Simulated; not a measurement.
# BaSn$_{2}$: frozen-core PAW against all-electron methods

```xyz
3
Lattice="4.6520 0.0000 0.0000 -2.3260 4.0288 0.0000 0.0000 0.0000 5.5460" Properties=species:S:1:pos:R:3 pbc="T T T"
Ba    0.0000    0.0000    2.7730
Sn    2.3260    1.3429    4.9744
Sn    0.0000    2.6858    0.5716
```

Atoms are numbered in the order listed.

Structure: COD 8102994, as refined from experiment and not relaxed.

Spin–orbit coupling is left out, though it moves levels of the heavy atoms by tenths of an eV or more.

All numbers are computed: DFT, LDA, PAW with the program's default frozen-core files, scalar-relativistic; DFT, LDA, all-electron PAW with datasets made for the crystal, scalar-relativistic; DFT, LDA, all-electron LAPW, scalar-relativistic.

For PAW: a Γ-centred 8×8×6 k mesh, Fermi–Dirac smearing of 0.08 eV, cutoff 420 eV, no spin polarisation; the PAW files were made with PBE, and the program remakes their frozen cores for this functional. The crystal-made all-electron datasets (AE datasets) take a cutoff of 240 eV at this cell. LAPW targets a basis error of 0.5 meV/atom. The runs share mesh, smearing and spin set-up. Plane-wave (PAW) pressures include the program's estimate of the Pulay term.

Stress and pressure are positive in compression.

No spin–orbit coupling: at heavy atoms the gradients can be off by tens of per cent for that reason.

In a metal, gradients converge slowly with the k mesh: the values move by tens of per cent from one mesh to another, at times in sign, so only the comparison on one mesh counts.

Levels count from the Fermi level.

```csv
quantity,PAW,AE datasets,LAPW
pressure (GPa),-1.45,-1.45,-1.45
stress xx (GPa),-1.25,-1.25,-1.25
stress zz (GPa),-1.84,-1.84,-1.84
"force on Sn2, z (eV/Å)",-0.023,-0.024,-0.023
highest filled level at A (eV),-0.548,-0.548,-0.548
lowest empty level at A (eV),0.398,0.398,0.398
highest filled level at Γ (eV),-1.324,-1.324,-1.324
lowest empty level at Γ (eV),0.280,0.280,0.280
highest filled level at M (eV),-0.050,-0.050,-0.050
lowest empty level at M (eV),0.855,0.855,0.855
largest principal field gradient Vzz at Ba1 (10²¹ V/m²),3.78,3.84,–
largest principal field gradient Vzz at Sn2 (10²¹ V/m²),-6.74,-6.69,–
```

PAW's pressure differs from the LAPW value by about 0.01 GPa or less.

Cost: 3 timed runs behind this (inputs of 3 atoms) took 34 s to 1.9 min of wall time each, on one thread of Arm Neoverse V1. Launch command: `dft run input.yaml --threads 1 --pin off --max-ram 4096MiB --backend cpu --events-out ev --progress --plain --runs-dir out`. The hosts were shared, and the program was a development build.
